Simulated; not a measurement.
## TiGe2 under pressure: fit and missing row

TiGe2, Fddd, a = 5.071 Å, b = 8.661 Å, c = 8.828 Å. The structure is a COD entry; whether it is the stable form wasn't checked. The program: PBE, PAW, 420 eV, Γ-centred 10×10×10 mesh on 6 atoms, Gaussian smearing 0.10 eV; no spin polarisation. Cell and atoms are relaxed at each pressure, and no other structure is tried, so the rows at high pressure may lie past a change of phase.

| V (Å³/atom) | P (GPa) |
| --- | --- |
| ? | 40.01 |
| 14.132 | 20.01 |
| 14.972 | 9.95 |
| 15.502 | 4.97 |
| 15.876 | 1.97 |
| 16.154 | 0.00 |
| 16.465 | -2.00 |

**Question.** Take V0 = 16.154 Å³/atom, fit the third-order Birch–Murnaghan form to the other rows, and predict the missing volume.

**Answer.** With the Eulerian strain f = ½[(V0/V)^(2/3) − 1] and y = P/[3f(1 + 2f)^(5/2)], the form is the line y = B0 + 1.5 B0 (B0′ − 4) f. Rows (f, y): 0.04662, 114.5; 0.02598, 112.5; 0.01392, 111.1; 0.00582, 109.6; -0.00632, 108.9. Means f = 0.01720, y = 111.32; Σ(Δf)² = 0.001636, ΣΔfΔy = 0.1811; the slope is their ratio. y = 109.4 + 110.7 f GPa, so B0 = 109.4 GPa and B0′ = 4 + 2 × (110.7)/(3 × 109.4) = 4.67. P = 40.01 GPa is met at f = 0.07845 (y = 118.08), so V = V0 (1 + 2f)^(−3/2) = 12.982 Å³/atom. The run gave 12.966 Å³/atom, so the fit is 0.016 Å³/atom too high, 0.46 % of the span of the series, against an rms of 0.001 Å³/atom on the fitted rows. The row lies outside the fitted range. A fourth-order term fitted to the same rows gives P = 40.34 GPa at this row's volume (the line 40.35, the run 40.01), no gain.

The compression curve is smooth and nearly third-order: a bulk modulus of 109.4 GPa with a pressure derivative of 4.67 carries the extrapolation to 40.01 GPa with an error of only 0.016 Å³/atom. The stiffening is what is expected of a metallic germanide held together by Ti 3d–Ge 4p hybridisation, since overlap repulsion rises faster than the bonding gain as the atoms are pushed together.

The small miss has a sign: the computed crystal is slightly softer at high compression than the line predicts. This could reflect a higher-order elastic term, gradual broadening and refilling of the d bands, or a residual stress error from the finite plane-wave basis; the volumes alone can't separate these. That the fourth-order term brings no gain doesn't rule out real curvature, because rows near zero strain constrain it poorly: dividing by a small f magnifies minor errors in pressure and in V0. Nor does a good volume fit show that the three axes compress equally, which an orthorhombic cell doesn't require.

Time and hardware: 7 of the runs behind this (inputs of 6 atoms) took 50 to 95 s of wall time each (median 59 s), on one thread of AMD EPYC 9R45 (Zen 5). For example: PBE cell relaxation, 95 s. Launch command: `dft run input.yaml --threads 1 --pin off --max-ram 2560MiB --backend cpu --events-out ev --progress --plain --runs-dir out`. The hosts were shared, so the times are rough. The program was a development build.
